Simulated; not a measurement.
# What is wrong with this input? (AlGa$_{3}$N$_{4}$)

Intended: AlGa$_{3}$N$_{4}$, PBE, plane waves and PAW. The input:

```yaml
crystal:
  lattice:
    - [4.47168536, 0.0, 0.0]
    - [0.0, 4.47168536, 0.0]
    - [0.0, 0.0, 4.47168536]
  atoms:
    - { symbol: Al, position: [0.0, 0.0, 0.0] }
    - { symbol: Ga, position: [0.5, 0.5, 0.0] }
    - { symbol: Ga, position: [0.5, 0.0, 0.5] }
    - { symbol: Ga, position: [0.0, 0.5, 0.5] }
    - { symbol: "N", position: [0.75571442, 0.75571442, 0.24428558] }
    - { symbol: "N", position: [0.75571442, 0.24428558, 0.75571442] }
    - { symbol: "N", position: [0.24428558, 0.75571442, 0.75571442] }
    - { symbol: "N", position: [0.24428558, 0.24428558, 0.24428558] }
basis:
  ecutwfc: 420
kpoints:
  mp_grid: { grid: [6, 6, 6] }
hamiltonian:
  xc: pbe
scf:
  occupations: { method: fermi_dirac, width: 1.16 }
output:
  forces: true
  stress: true
  eigenvalues: true
```

Command:

```bash
dft run input.yaml --threads 2 --pin off --max-ram 5120MiB --backend cpu --events-out ev --progress --plain --runs-dir out
```

Output, shortened (HF is the Harris–Foulkes energy, dr2 the density residual in eV):

```text
band count auto-derived: 57 (N_el = 62.0; filled up to band 31; 39 by the electrons, moments and atoms)
Pseudopotential: Al, paw, valence charge 3, recommended cutoff 420 eV (normal)
Pseudopotential: Ga, paw, valence charge 13, recommended cutoff 420 eV (normal)
Pseudopotential: N, paw, valence charge 5, recommended cutoff 420 eV (normal)
Crystal: 8 atoms, lattice volume = 89.416 Å³
Basis set: ecut = 420 eV, 1743 PW (Γ), exchange–correlation on 60×60×60 points (8 copies of the dense FFT grid, shifted against one another)
Bands: 57, of which v1, the nominal top of the filled ones, is band 31 counted from 1 (30 counted from 0)
Symmetry: 24 space group operations
Space group: P-43m (ITA 215), of the structure as read, at distance tolerance 4.5e-5 Å
k-points: 20 of 216 (time reversal used)
Initial density: superposition of atomic densities, corrected by the library's trained network
SCF iter   1: HF=-13429.352274 eV  Δρ=8.39e-3  dr2=8.79e-2
SCF iter   2: HF=-13429.343285 eV  Δρ=5.17e-3  dr2=3.49e-2
SCF iter   3: HF=-13429.339436 eV  Δρ=1.26e-3  dr2=1.49e-3
SCF iter   4: HF=-13429.339739 eV  Δρ=5.42e-4  dr2=2.37e-4
SCF iter   5: HF=-13429.339549 eV  Δρ=1.95e-4  dr2=2.81e-5
SCF iter   6: HF=-13429.339668 eV  Δρ=4.18e-5  dr2=2.28e-6
SCF iter   7: HF=-13429.339668 eV  Δρ=1.03e-5  dr2=2.18e-7
SCF iter   8: F=-13429.339668 eV  HF=-13429.339668 eV  Δρ=3.28e-6  dr2=2.52e-8
SCF 1 converged in 8 iterations: F = -13429.339668 eV  dr2 = 2.52e-8
SCF converged after 8 iterations
Free energy (F): -13429.339668 eV
E sigma→0 (E₀):  -13426.641941 eV
Entropy (-TS):   -5.395454 eV (-674.432 meV/atom)
Fermi energy:    11.170899 eV
--- Forces (eV/Å), atoms counted from 1 ---
  atom   1  Al    -0.00000000    -0.00000000     0.00000000
  atom   2  Ga    -0.00000000     0.00000000     0.00000000
  atom   3  Ga    -0.00000000    -0.00000000     0.00000000
  atom   4  Ga    -0.00000000     0.00000000     0.00000000
  atom   5  N      0.08745054     0.08745054    -0.08745054
  atom   6  N      0.08745054    -0.08745054     0.08745054
  atom   7  N     -0.08745054     0.08745054     0.08745054
  atom   8  N     -0.08745054    -0.08745054    -0.08745054
--- Stress (GPa, compression-positive) ---
       11.204200       0.000000      -0.000000
       -0.000000      11.204200      -0.000000
        0.000000      -0.000000      11.204200
  P = ⅓ Tr σ = 11.2042 GPa (112.042 kbar)
```

**Question.** The run finished without an error. What is wrong all the same?

**Answer.** The fault is a smearing wider than the gap allows. The width is not small against the gap, so it moves electrons across it. The cure is a narrow smearing or fixed occupations.

Mended input, as a difference:

```diff
 scf:
-  occupations: { method: fermi_dirac, width: 1.16 }
+  occupations: { method: gaussian, width: 0.02 }
```

With the mended input the run converges and gives a pressure of 4.99 GPa, a largest force of 0.005 eV/Å, a gap on the mesh of 2.33 eV. The faulty run's energy lay 155 meV per atom higher.

The mended run took 4.6 s on 2 threads of Intel(R) Xeon(R) Processor @ 2.70GHz (shared host), peak memory 0.38 GiB.